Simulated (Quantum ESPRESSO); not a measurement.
# CuO (Tenorite) (Cc) in Quantum ESPRESSO: reference runs

Reference runs on CuO (Tenorite): the cell as given.

Everything below comes from runs of Quantum ESPRESSO 7.5. Logs are shortened: lines on timing, memory, paths and dates and some standing lists are left out, and cuts for length are marked.

## Step 1: The crystal as given

The structure is monoclinic, space group Cc (No. 9). The conventional cell has a = 4.689 Å, b = 3.427 Å, c = 5.132 Å, α = 90.00°, β = 99.65°, γ = 90.00°. Around Cu (site symmetry 1) lie 4 O at 1.91 to 2.02 Å. O (site symmetry 1) has 4 Cu at 1.91 to 2.02 Å as nearest neighbours.

## Step 2: Single point, PBE

pw.in reads:

```
&CONTROL
  calculation = 'scf'
  prefix = 'pwscf'
  outdir = './tmp'
  pseudo_dir = './pseudo'
  tprnfor = .true.
  tstress = .true.
  disk_io = 'low'
/
&SYSTEM
  ibrav = 0
  celldm(1) = 8
  nat = 4
  ntyp = 2
  ecutwfc = 55
  ecutrho = 440
  nbnd = 25
  occupations = 'smearing'
  smearing = 'fd'
  degauss = 0.00367493
/
&ELECTRONS
  conv_thr = 8d-10
  electron_maxstep = 120
  mixing_beta = 0.5
/
ATOMIC_SPECIES
Cu    63.5460 Cu.paw.z_11.ld1.psl.v1.0.0-low.upf
O     15.9990 O.pbe-n-kjpaw_psl.0.1.UPF
CELL_PARAMETERS alat
  0.5538432947630  -0.4047320927417   0.0000000000000
  0.5538432947630   0.4047320927417   0.0000000000000
 -0.2032765058352   0.0000000000000   1.1951186408959
ATOMIC_POSITIONS crystal
Cu     0.4968000000    0.0032000000    0.5000000000
Cu     0.0032000000    0.4968000000    0.0000000000
O      0.4056000000    0.5714000000    0.7537000000
O      0.5714000000    0.4056000000    0.2537000000
K_POINTS automatic
10 10 5 0 0 0
```

pp_density.in reads:

```
&INPUTPP
  prefix = 'pwscf'
  outdir = './tmp'
  filplot = 'density.dat'
  plot_num = 0
/
&PLOT
  nfile = 1
  filepp(1) = 'density.dat'
  iflag = 3
  output_format = 6
  fileout = 'density.cube'
/
```

pp_potential.in reads:

```
&INPUTPP
  prefix = 'pwscf'
  outdir = './tmp'
  filplot = 'potential.dat'
  plot_num = 11
/
&PLOT
  nfile = 1
  filepp(1) = 'potential.dat'
  iflag = 3
  output_format = 6
  fileout = 'potential.cube'
/
```

Potentials or basis: SSSP 1.3 efficiency PBE.

Started as:

```console
> OMP_NUM_THREADS=1 mpirun -n 2 pw.x -nk 2 -in pw.in > pw.out
> OMP_NUM_THREADS=1 mpirun -n 1 pp.x -in pp_density.in > pp_density.out
> OMP_NUM_THREADS=1 mpirun -n 1 pp.x -in pp_potential.in > pp_potential.out
```

pw.out:

```text
This program is part of the open-source Quantum ESPRESSO suite
     for quantum simulation of materials; please cite
         "P. Giannozzi et al., J. Phys.:Condens. Matter 21 395502 (2009);
         "P. Giannozzi et al., J. Phys.:Condens. Matter 29 465901 (2017);
         "P. Giannozzi et al., J. Chem. Phys. 152 154105 (2020);
     in publications or presentations arising from this work. More details at

     file Cu.paw.z_11.ld1.psl.v1.0.0-low.upf: wavefunction(s)  4S 3D renormalized
     file O.pbe-n-kjpaw_psl.0.1.UPF: wavefunction(s)  2P renormalized
     Message from routine setup:
     using ibrav=0 with symmetry is DISCOURAGED, use correct ibrav instead

     K-points division:     npool     =       2
     Subspace diagonalization in iterative solution of the eigenvalue problem:
     a serial algorithm will be used

     G-vector sticks info
     --------------------
     sticks:   dense  smooth     PW     G-vecs:    dense   smooth      PW
     Sum        1009     499    163                42765    15113    2697

     Using Slab Decomposition

     bravais-lattice index     =            0
     lattice parameter (alat)  =       8.0000  a.u.
     unit-cell volume          =     274.3251 (a.u.)^3
     number of atoms/cell      =            4
     number of atomic types    =            2
     number of electrons       =        34.00
     number of Kohn-Sham states=           25
     kinetic-energy cutoff     =      55.0000  Ry
     charge density cutoff     =     440.0000  Ry
     scf convergence threshold =      8.0E-10
     mixing beta               =       0.5000
     number of iterations used =            8  plain     mixing
     Exchange-correlation= SLA  PW   PBX  PBC
                           (   1   4   3   4   0   0   0)

     celldm(1)=   8.000000  celldm(2)=   0.000000  celldm(3)=   0.000000
     celldm(4)=   0.000000  celldm(5)=   0.000000  celldm(6)=   0.000000

     crystal axes: (cart. coord. in units of alat)
               a(1) = (   0.553843  -0.404732   0.000000 )
               a(2) = (   0.553843   0.404732   0.000000 )
               a(3) = (  -0.203277   0.000000   1.195119 )

     reciprocal axes: (cart. coord. in units 2 pi/alat)
               b(1) = (  0.902782 -1.235385  0.153553 )
               b(2) = (  0.902782  1.235385  0.153553 )
               b(3) = ( -0.000000  0.000000  0.836737 )

     PseudoPot. # 1 for Cu read from file:
     Cu.paw.z_11.ld1.psl.v1.0.0-low.upf
     Pseudo is Projector augmented-wave + core cor, Zval = 11.0
     Generated using &quot;atomic&quot; code by A. Dal Corso  v.6.3MaX
     Shape of augmentation charge: PSQ
     Using radial grid of 1199 points,  6 beta functions with:
                l(1) =   0
                l(2) =   0
                l(3) =   1
                l(4) =   1
                l(5) =   2
                l(6) =   2
     Q(r) pseudized with 0 coefficients

     PseudoPot. # 2 for O  read from file:
     O.pbe-n-kjpaw_psl.0.1.UPF
     Pseudo is Projector augmented-wave + core cor, Zval =  6.0
     Generated using "atomic" code by A. Dal Corso  v.5.0.99 svn rev. 10869
     Shape of augmentation charge: BESSEL
     Using radial grid of 1095 points,  4 beta functions with:
                l(1) =   0
                l(2) =   0
                l(3) =   1
                l(4) =   1
     Q(r) pseudized with 0 coefficients

     atomic species   valence    mass     pseudopotential
     Cu               11.00    63.54600     Cu( 1.00)
     O                 6.00    15.99900     O ( 1.00)

      2 Sym. Ops. (no inversion) found ( 1 have fractional translation)

   Cartesian axes

     site n.     atom                  positions (alat units)
         1        Cu     tau(   1) = (   0.1752834  -0.1997758   0.5975593  )
         2        Cu     tau(   2) = (   0.2769216   0.1997758   0.0000000  )
         3        O      tau(   3) = (   0.3878954   0.0671046   0.9007609  )
         4        O      tau(   4) = (   0.4895336  -0.0671046   0.3032016  )

     number of k points=   141  Fermi-Dirac smearing, width (Ry)=  0.0037

     Number of k-points >= 100: set verbosity='high' to print them.

     Dense  grid:    42765 G-vectors     FFT dimensions: (  40,  40,  72)

     Smooth grid:    15113 G-vectors     FFT dimensions: (  25,  25,  48)

     Initial potential from superposition of free atoms

     starting charge      33.9995, renormalised to      34.0000
     Starting wfcs are   26 randomized atomic wfcs
     Checking if some PAW data can be deallocated...

     Self-consistent Calculation

     iteration #  1     ecut=    55.00 Ry     beta= 0.50
     Davidson diagonalization with overlap
     ethr =  1.00E-02,  avg # of iterations =  4.7

     total energy              =    -508.89151183 Ry
     estimated scf accuracy    <       1.02628874 Ry

     iteration #  2     ecut=    55.00 Ry     beta= 0.50
     Davidson diagonalization with overlap
     ethr =  3.02E-03,  avg # of iterations =  2.0

     total energy              =    -509.09390019 Ry
     estimated scf accuracy    <       1.96048242 Ry

     iteration #  3     ecut=    55.00 Ry     beta= 0.50
     Davidson diagonalization with overlap
     ethr =  3.02E-03,  avg # of iterations =  2.0

     total energy              =    -509.38735946 Ry
     estimated scf accuracy    <       0.01236875 Ry

     iteration #  4     ecut=    55.00 Ry     beta= 0.50
     Davidson diagonalization with overlap
     ethr =  3.64E-05,  avg # of iterations =  4.2

     total energy              =    -509.38955620 Ry
     estimated scf accuracy    <       0.00220888 Ry

     iteration #  5     ecut=    55.00 Ry     beta= 0.50
     Davidson diagonalization with overlap
     ethr =  6.50E-06,  avg # of iterations =  3.2

     total energy              =    -509.38971068 Ry
     estimated scf accuracy    <       0.00004659 Ry

     iteration #  6     ecut=    55.00 Ry     beta= 0.50
     Davidson diagonalization with overlap
     ethr =  1.37E-07,  avg # of iterations =  3.5

     total energy              =    -509.38972402 Ry
     estimated scf accuracy    <       0.00000559 Ry

     iteration #  7     ecut=    55.00 Ry     beta= 0.50
     Davidson diagonalization with overlap
     ethr =  1.64E-08,  avg # of iterations =  2.1

     total energy              =    -509.38972507 Ry
     estimated scf accuracy    <       0.00000120 Ry

     iteration #  8     ecut=    55.00 Ry     beta= 0.50
     Davidson diagonalization with overlap
     ethr =  3.52E-09,  avg # of iterations =  1.3

     total energy              =    -509.38972524 Ry
     estimated scf accuracy    <       0.00000002 Ry

     iteration #  9     ecut=    55.00 Ry     beta= 0.50
     Davidson diagonalization with overlap
     ethr =  7.33E-11,  avg # of iterations =  3.5

     total energy              =    -509.38972525 Ry
     estimated scf accuracy    <          3.5E-09 Ry

     iteration # 10     ecut=    55.00 Ry     beta= 0.50
     Davidson diagonalization with overlap
     ethr =  1.03E-11,  avg # of iterations =  2.1

     End of self-consistent calculation

     Number of k-points >= 100: set verbosity='high' to print the bands.

     the Fermi energy is     9.8108 ev

!    total energy              =    -509.38972526 Ry
     total all-electron energy =     -6920.843042 Ry
     estimated scf accuracy    <          3.9E-10 Ry
     smearing contrib. (-TS)   =      -0.00140668 Ry
     internal energy E=F+TS    =    -509.38831858 Ry

     The total energy is F=E-TS. E is the sum of the following terms:
     one-electron contribution =     -82.61822822 Ry
     hartree contribution      =      81.82064274 Ry
     xc contribution           =    -104.00742557 Ry
     ewald contribution        =    -205.84197510 Ry
     one-center paw contrib.   =    -198.74133242 Ry

     convergence has been achieved in  10 iterations

     Forces acting on atoms (cartesian axes, Ry/au):

     atom    1 type  1   force =    -0.02497895   -0.01381791    0.00967933
     atom    2 type  1   force =    -0.02497895    0.01381791    0.00967933
     atom    3 type  2   force =     0.02497895   -0.01153216   -0.00967933
     atom    4 type  2   force =     0.02497895    0.01153216   -0.00967933

     Total force =     0.059316     Total SCF correction =     0.000007

     Computing stress (Cartesian axis) and pressure

          total   stress  (Ry/bohr**3)                   (kbar)     P=       54.17
   0.00035553  -0.00000000  -0.00012064           52.30       -0.00      -17.75
   0.00000000   0.00042749   0.00000000            0.00       62.89        0.00
  -0.00012064  -0.00000000   0.00032171          -17.75       -0.00       47.33

=------------------------------------------------------------------------------=
   JOB DONE.
=------------------------------------------------------------------------------=
```

Wall time 32 s (2 MPI ranks of Intel Xeon 6975P-C (Granite Rapids), shared host); peak memory 0.38 GiB.

Results:

| Item | Value |
| --- | --- |
| Free energy | -6930.6003 eV |
| Pressure | 5.4 GPa |
| Largest force | 0.775 eV/Å |
| Band gap on the k mesh | none (metal or under the smearing width) |

Forces on the atoms (eV/Å):
```
Cu  -0.642 -0.355  0.249
Cu  -0.642  0.355  0.249
O    0.642 -0.297 -0.249
O    0.642  0.297 -0.249
```

Levels at points of the mesh, in eV from the Fermi level:
```csv
k point,band 15,band 16,band 17,band 18,band 19,band 20
"(0.00, 0.00, 0.00)",-2.13,-1.65,0.21,0.92,1.68,6.01
"(0.00, -0.50, 0.00)",-1.49,-1.39,-0.03,0.29,4.86,6.27
"(-0.50, -0.50, 0.00)",-1.66,-1.22,-0.65,1.06,3.34,7.00
```

Caveat: the run has no spin polarisation; semilocal functionals often make such compounds metallic where correlation or magnetic order opens a gap, which also shifts bond lengths. With open d or f shells a metallic result of PBE can be an artefact of self-interaction; +U or a hybrid may open a gap.
